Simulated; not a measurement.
Level of theory: DFT PBE, scalar-relativistic, plane waves, PAW. Settings: cutoff 420 eV, Γ-centred meshes no coarser than 0.19 Å⁻¹ for metals and 0.3 Å⁻¹ for insulators (2π included), Gaussian smearing.

Temperature and zero-point effects are left out. Only the structures computed here compete, so a lower one can exist. Spin–orbit coupling is left out. No run is spin-polarised.

(1) Which is lower for BaTe, the caesium chloride or the rock salt structure, and by how much?

Results:

(1) The rock salt structure, by 165 meV/atom. It takes 44.1 Å³/atom against 38.2.

Timing: 10 of the runs behind this (PBE cell relaxation) took 2 s to 2.8 min of wall time each (median 11 s), on 1 to 4 threads of various Arm Neoverse and Intel Xeon processors (where recorded). Some shared hosts; development build.
